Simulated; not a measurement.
Relaxation: TaAgO₃

Input:

```yaml
crystal:
  lattice:
    - [5.487661, 0.0, 0.0]
    - [-2.74383, 4.752458, 0.0]
    - [0.0, -3.168302, 4.538525]
  atoms:
    - { symbol: Ta, position: [0.0, 0.0, 0.0] }
    - { symbol: Ta, position: [0.5, 1.0, 0.5] }
    - { symbol: O, position: [0.8108, 0.5117, 0.753] }
    - { symbol: O, position: [0.2413, 0.0521, 0.753] }
    - { symbol: O, position: [0.7009, 0.9422, 0.753] }
    - { symbol: O, position: [0.7413, 0.9422, 0.253] }
    - { symbol: O, position: [0.2009, 0.5117, 0.253] }
    - { symbol: O, position: [0.3108, 0.0521, 0.253] }
    - { symbol: Ag, position: [0.2492, 0.4984, 0.7476] }
    - { symbol: Ag, position: [0.7492, 0.4984, 0.2476] }
  symmetry: { tolerance: 0.0003 }
kpoints:
  mp_grid: { grid: [5, 5, 5], shift: [0, 0, 0] }
magnetization:
  spin_polarized: false
scf:
  occupations: { method: fermi_dirac }
  lower_state_search: "off"
hamiltonian:
  pseudopotentials: { kind: paw }
  xc: pbe
basis:
  ecutwfc: 420
  fft_grid_basis: typed
relax:
  max_steps: 80
  cell: { p_target: 20.0 }
output:
  forces: true
  stress: true
  eigenvalues: true
  bader: true
  populations: true
  elf: true
  write_potential: true
  volumetric_format: npy
  dos:
    e_range: [-12, 8]
    de: 0.05
    projected: { site_lists: { Ag: [Ag], O: [O], Ta: [Ta] } }
checkpoint:
  read: saved_state
```

Launch command:

```bash
dft run input.yaml --threads 2 --pin off --max-ram 2560MiB --backend cpu --events-out ev --progress --plain --runs-dir out
```

Origin of the cell: a database entry, scaled a little.

The smearing width isn't typed, so it takes its default of 0.1 eV.

The saved state is a converged single point of the same cell.

Steps («new basis» is an SCF on plane waves selected anew at the same cell):

| step | ΔH (meV/atom) | max force component (eV/Å) | P (GPa) | volume (Å³) | SCF iterations | step was |
| --- | --- | --- | --- | --- | --- | --- |
| 1 | 0.0 | 0.861 | 12.88 | 118.36 | 6 | accepted |
| 2 | -27.5 | 0.360 | 23.52 | 113.17 | 6 | accepted |
| 3 | -33.3 | 0.144 | 21.08 | 113.56 | 6 | accepted |
| 4 | -34.7 | 0.038 | 20.02 | 113.45 | 6 | accepted |
| 5 | -34.8 | 0.050 | 20.00 | 113.56 | 5 | accepted |
| 6 | -34.9 | 0.005 | 19.96 | 113.58 | 6 | accepted |
| 7 | -35.0 | 0.001 | 20.06 | 113.56 | 6 | accepted |
| 8 | -35.0 | 0.000 | 20.00 | 113.57 | 4 | accepted |
| 9 | -33.4 | 0.000 | 19.76 | 113.57 | 6 | new basis |
| 10 | -33.4 | 0.000 | 20.02 | 113.46 | 4 | accepted |
| 11 | -33.4 | 0.000 | 20.02 | 113.46 | 5 | new basis |

Before:

Space group R3c (No. 161); the run's cell has a = 5.488 Å, b = 5.488 Å, c = 5.535 Å, α = 119.72°, β = 90.00°, γ = 120.00°. Shortest distances: O–Ta 1.93 Å, Ag–O 2.44 Å, O–O 2.71 Å, Ag–Ta 3.36 Å.

The relaxed structure.

Space group R-3c (No. 167); the run's cell has a = 5.405 Å, b = 5.405 Å, c = 5.464 Å, α = 119.64°, β = 90.00°, γ = 120.00°. Shortest distances: O–Ta 1.96 Å, Ag–O 2.30 Å, O–O 2.76 Å, Ag–Ta 3.32 Å.

```xyz
10
Lattice="5.4048 0.0000 0.0000 -2.7024 4.6807 0.0000 0.0000 -3.1204 4.4851" Properties=species:S:1:pos:R:3 pbc="T T T"
Ta    0.0000    0.0000    0.0060
Ta    0.0000    3.1204    2.2485
O     3.1075    0.0000    3.3697
O     1.1486   -1.9895    3.3697
O     1.1486    1.9895    3.3697
O     1.5538    3.5497    1.1272
O    -0.4052    1.5602    1.1272
O     1.5538   -0.4292    1.1272
Ag    0.0000    0.0000    3.3697
Ag    2.7024    1.5602    1.1272
```

| Quantity | Value |
| --- | --- |
| Enthalpy lowered by | 33.4 meV/atom |
| Volume change | -4.14 % |
| Final pressure | 20.02 GPa |
| Relaxation steps listed | 11 |

Caveats: no spin-orbit coupling, though heavy elements are present; the relaxation held the start's symmetry, so the end may be a saddle point.

The run took 84 s of wall time on 2 CPU thread(s) of a shared host, from a saved density.
